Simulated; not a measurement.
Hf3N2: what changed settings do

All trials start from this input:

```yaml
crystal:
  lattice:
    - [1.5994260774, 0.9234290764, 7.7548432223]
    - [-1.5994260774, 0.9234290764, 7.7548432223]
    - [0.0, -1.8468581527, 7.7548432223]
  atoms:
    - { symbol: Hf, position: [0.77941866, 0.77941866, 0.77941866] }
    - { symbol: Hf, position: [0.22058134, 0.22058134, 0.22058134] }
    - { symbol: Hf, position: [0.0, 0.0, 0.0] }
    - { symbol: "N", position: [0.61191553, 0.61191553, 0.61191553] }
    - { symbol: "N", position: [0.38808447, 0.38808447, 0.38808447] }
basis:
  ecutwfc: 420
kpoints:
  mp_grid: { grid: [6, 6, 6] }
hamiltonian:
  xc: pbe
scf:
  occupations: { method: gaussian, width: 0.1 }
output:
  forces: true
  stress: true
  eigenvalues: true
```

Command:

```bash
dft run input.yaml --threads 1 --pin off --max-ram 1331MiB --backend cpu --events-out ev --progress --plain --runs-dir out
```

The run converges in 10 SCF iterations on 32 irreducible k-points: pressure 4.81 GPa, largest force 0.208 eV/Å, no gap.

These settings were drawn at random to show what each does; none of the numbers is a converged property of the crystal. Each trial's input is given as a difference from the reference's; energies are extrapolated to zero smearing where there is one, and pressure is positive in compression.

Trial 1:

```diff
 basis:
-  ecutwfc: 420
+  ecutwfc: 220
 kpoints:
-  mp_grid: { grid: [6, 6, 6] }
+  mp_grid: { grid: [3, 3, 3] }
 hamiltonian:
-  xc: pbe
+  xc: pbesol
 scf:
+  lower_state_search: "off"
+  mixing: { algorithm: broyden, ndim: 12, preconditioner: kerker_dos }
+  initial_density: { chi_scale: 0, normalization: atom }
+  max_iter: 95
+magnetization:
+  spin_polarized: true
```

The run converges in 14 SCF iterations on 6 irreducible k-points: pressure -7.94 GPa (unreliable at so low a cutoff), largest force 0.424 eV/Å (unreliable too), no gap, cell moment 0.00 μB. It warns that the cutoff lies under the recommended one, 420 eV for these potentials; that no starting moments were given; that the state wasn't tested for a lower one.

Trial 2 (volume scaled):

```diff
 crystal:
   lattice:
-    - [1.5994260774, 0.9234290764, 7.7548432223]
-    - [-1.5994260774, 0.9234290764, 7.7548432223]
-    - [0.0, -1.8468581527, 7.7548432223]
+    - [1.6256508381, 0.938569949, 7.8819943988]
+    - [-1.6256508381, 0.938569949, 7.8819943988]
+    - [0.0, -1.8771398979, 7.8819943988]
```

The run converges in 10 SCF iterations on 32 irreducible k-points: energy 2.61 meV per atom above the reference, pressure -5.55 GPa, largest force 0.180 eV/Å, no gap.

Trial 3:

```diff
 basis:
-  ecutwfc: 420
+  ecutwfc: 280
 kpoints:
-  mp_grid: { grid: [6, 6, 6] }
+  mp_grid: { grid: [6, 5, 1] }
 scf:
-  occupations: { method: gaussian, width: 0.1 }
+  occupations: { method: methfessel_paxton, width: 0.011 }
+  lower_state_search: "off"
+  n_extra_bands: 30
```

The run converges in 7 SCF iterations on 16 irreducible k-points: energy 298 meV per atom above the reference, pressure 4.09 GPa, largest force 0.369 eV/Å, no gap. It warns that the cutoff lies under the recommended one, 420 eV for these potentials; that the mesh lowers the symmetry.

Trial 4:

```diff
 crystal:
   lattice:
-    - [1.599426077427, 0.9234290763679, 7.754843222298]
-    - [-1.599426077427, 0.9234290763679, 7.754843222298]
-    - [0.0, -1.8468581527, 7.7548432223]
+    - [1.599426077427, 0.9234290763679, 7.754843222298]
+    - [-1.599426077427, 0.9234290763679, 7.754843222298]
+    - [0.0, 1.846858152736, 15.5096864446]
 basis:
-  ecutwfc: 420
+  ecutwfc: "11 Ha"
+  ecutrho_ratio: 4
 kpoints:
-  mp_grid: { grid: [6, 6, 6] }
+  mp_grid: { grid: [3, 3, 3] }
 hamiltonian:
-  xc: pbe
+  xc: pw91
+  pseudopotentials: { kind: nc }
 scf:
-  occupations: { method: gaussian, width: 0.1 }
+  occupations: { method: fermi_dirac, width: "0.005 Ry" }
+  max_iter: 56
 output:
+  dos: { projected: true }
+magnetization:
+  spin_polarized: true
```

The program refuses the input:

```text
Error: YAML parse error: error: line 18 column 7: hamiltonian.xc: unknown variant `pw91`, expected one of `lda`, `lda-pw`, `pw92`, `pbe`, `pbesol`, `rpbe`, `revpbe`, `blyp`, `pbe0`, `revpbe0`, `b3lyp`, `b3lyp5`, `hse06`, `wpbeh`, `hiss`, `lc_wpbe`, `cam_b3lyp`, `hf`, `r2scan` …
```

Next try, with these keys changed back:

```diff
 hamiltonian:
-  xc: pw91
+  xc: pbe
```

The program refuses the input:

```text
Error: invalid value for `crystal.lattice`: the lattice is degenerate (Ω = 0.000000000006856737400084967 Å³): its volume is under 1e-10 Å³
```

Trial 5:

```diff
 basis:
-  ecutwfc: 420
+  ecutwfc: "44 Ry"
 kpoints:
-  mp_grid: { grid: [6, 6, 6] }
+  mp_grid: { grid: [3, 3, 3] }
 scf:
+  n_extra_bands: 30
```

The run converges in 8 SCF iterations on 6 irreducible k-points: energy 2.38 meV per atom below the reference, pressure 5.64 GPa, largest force 0.275 eV/Å, no gap.

Trial 6:

```diff
 hamiltonian:
-  xc: pbe
+  xc: lda
```

The run converges in 10 SCF iterations on 32 irreducible k-points: pressure -7.83 GPa, largest force 0.409 eV/Å, no gap.

Trial 7 (origin moved):

```diff
 crystal:
   atoms:
-    - { symbol: Hf, position: [0.77941866, 0.77941866, 0.77941866] }
-    - { symbol: Hf, position: [0.22058134, 0.22058134, 0.22058134] }
-    - { symbol: Hf, position: [0.0, 0.0, 0.0] }
-    - { symbol: "N", position: [0.61191553, 0.61191553, 0.61191553] }
-    - { symbol: "N", position: [0.38808447, 0.38808447, 0.38808447] }
+    - { symbol: Hf, position: [0.91041866, 1.11141866, 1.29441866] }
+    - { symbol: Hf, position: [0.35158134, 0.55258134, 0.73558134] }
+    - { symbol: Hf, position: [0.131, 0.332, 0.515] }
+    - { symbol: "N", position: [0.74291553, 0.94391553, 1.12691553] }
+    - { symbol: "N", position: [0.51908447, 0.72008447, 0.90308447] }
 basis:
-  ecutwfc: 420
+  ecutwfc: 270
 output:
+  populations: true
```

The run converges in 9 SCF iterations on 32 irreducible k-points: energy 478 meV per atom above the reference, pressure 4.29 GPa, largest force 0.230 eV/Å, no gap. It warns that the cutoff lies under the recommended one, 420 eV for these potentials.

Trial 8:

```diff
-basis:
-  ecutwfc: 420
+basis: {}
```

The run converges in 10 SCF iterations on 32 irreducible k-points: the reference's energy to 0.01 meV per atom, pressure 4.81 GPa, largest force 0.208 eV/Å, no gap.

Trial 9:

```diff
 basis:
-  ecutwfc: 420
+  ecutwfc: "29 Ry"
 kpoints:
-  mp_grid: { grid: [6, 6, 6] }
+  mp_grid: { grid: [3, 3, 3] }
 hamiltonian:
-  xc: pbe
+  xc: lda
 scf:
-  occupations: { method: gaussian, width: 0.1 }
+  occupations: { method: tetrahedron_uncorrected }
+  lower_state_search: "off"
+  convergence: { dr2_threshold: "1e-4 eV" }
 output:
+  populations: true
```

The run converges in 7 SCF iterations on 6 irreducible k-points: pressure -6.85 GPa, largest force 0.626 eV/Å, no gap. It warns that the printed bands weren't solved further after the SCF; that the cutoff lies under the recommended one, 420 eV for these potentials; that the SCF threshold is loose for the forces; that the SCF threshold is loose for the stress.

Trial 10:

```diff
 kpoints:
-  mp_grid: { grid: [6, 6, 6] }
+  mp_grid: { grid: [3, 3, 1] }
 output:
-  forces: true
-  stress: true
+  forces: false
+  stress: false
+relax:
+  adjacent_minimum: "off"
+  f_tol: 0.005
+  max_steps: 10
```

The relaxation ends after 6 steps and 38 SCF iterations, 1.87 meV per atom in free energy under its start, at 13.74 Å³/atom: energy 17.5 meV per atom above the reference, largest force 0.005 eV/Å, no gap. It warns that the mesh lowers the symmetry.

Trial 11:

```diff
-basis:
-  ecutwfc: 420
+basis: {}
 hamiltonian:
-  xc: pbe
+  xc: lda
+  dispersion: d3bj
```

The run converges in 10 SCF iterations on 32 irreducible k-points: pressure -12.63 GPa, largest force 0.418 eV/Å, no gap. It warns that the dispersion damping is borrowed from another functional.

Trial 12:

```diff
 basis:
+  ecutrho_ratio: 6
 kpoints:
-  mp_grid: { grid: [6, 6, 6] }
+  mp_grid: { grid: [7, 1, 3] }
 hamiltonian:
+  hubbard: { sites: [{ species: Hf, l: d, u_eff: 6.5 }] }
 output:
-  stress: true
+  stress: false
```

The run converges in 12 SCF iterations on 11 irreducible k-points: largest force 0.441 eV/Å, no gap. It warns that the count of filled bands differs between k-points; that the mesh lowers the symmetry. Under a U the state reached may not be the lowest.

Wall times with 5 atoms in the input, where recorded: PBEsol single point, 4.3 s; LDA single point (2 runs), 4 to 15 s each; PBE+U single point, 12 s; PBE single point (6 runs), 6.3 to 17 s each; LDA+D3(BJ) single point, 16 s; PBE relaxation, 18 s. They ran on one thread (processor not recorded). Each time covers all that its run computed. The program was a development build.
